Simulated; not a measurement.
Write the native input for the program that does the following.

| Item | Value |
| --- | --- |
| Task | relaxation of cell and atoms |
| Functional | r2SCAN |
| Dispersion | D4 |
| Potentials or basis | built-in PAW |
| Cutoff | 500 eV (not typed: the program's choice for these potentials) |
| k mesh | 9 × 9 × 5 |
| Occupations | fermi-dirac, width 0.05 eV |
| Spin | collinear spin, ferromagnetic start |
| Starting moments | [0.0, 0.0, 2.0] μB |

VSe2:

```xyz
3
Lattice="3.3550 0.0000 0.0000 -1.6775 2.9055 0.0000 0.0000 0.0000 6.1340" Properties=species:S:1:pos:R:3 pbc="T T T"
Se    1.6775    0.9685    4.6005
Se    0.0000    1.9370    1.5335
V     0.0000    0.0000    0.0000
```

The input as run:

input.yaml

```yaml
crystal:
  lattice:
    - [3.355, 0.0, 0.0]
    - [-1.6775, 2.9055152297, 0.0]
    - [0.0, 0.0, 6.134]
  atoms:
    - { symbol: Se, position: [0.6666666667, 0.3333333333, 0.75] }
    - { symbol: Se, position: [0.3333333333, 0.6666666667, 0.25] }
    - { symbol: V, position: [0.0, 0.0, 0.0], spin: 2.0 }
hamiltonian:
  xc: r2scan
  pseudopotentials: { kind: paw }
  dispersion: d4
magnetization:
  spin_polarized: true
kpoints:
  mp_grid: { grid: [9, 9, 5] }
scf:
  occupations: { method: fermi_dirac, width: 0.05 }
output:
  forces: true
  stress: true
relax:
  f_tol: 0.01
  max_steps: 40
  cell: { stress_tol: 0.05 }
```

Potentials or basis: built-in PAW.

Launch:

```bash
$ dft run input.yaml --threads 2 --pin off --max-ram 5120MiB --backend cpu --events-out ev --progress --plain --runs-dir out
```

Results of the run:

| Quantity | Value |
| --- | --- |
| Relaxed volume | 20.73 Å³/atom |
| Relaxed cell | a = 3.412 Å, b = 3.412 Å, c = 6.169 Å, α = 90.00°, β = 90.00°, γ = 120.00° |
| Space group after relaxing (to 0.05 Å) | P-3m1 (No. 164) |
| Energy gained by relaxing | 6.9 meV/atom |
| Ionic steps | 5 |
| Pressure after relaxing | 0.0 GPa |
| Net moment | 1.06 μB per cell |
| Absolute moment | 1.82 μB per cell |
| Site moments | Se -0.14; V +1.23 μB |

Caveat: the magnetic or orbital state may not be the lowest; the plane-wave basis is chosen anew once the cell has moved, so the energies of steps on either side of that aren't comparable; the PAW data sets come from PBE, with cores solved anew for the run's functional, which leaves a small shift of forces and pressure.

It took 80 s on 2 threads of Arm Neoverse V2, with other jobs on the host, peak memory 0.61 GiB.
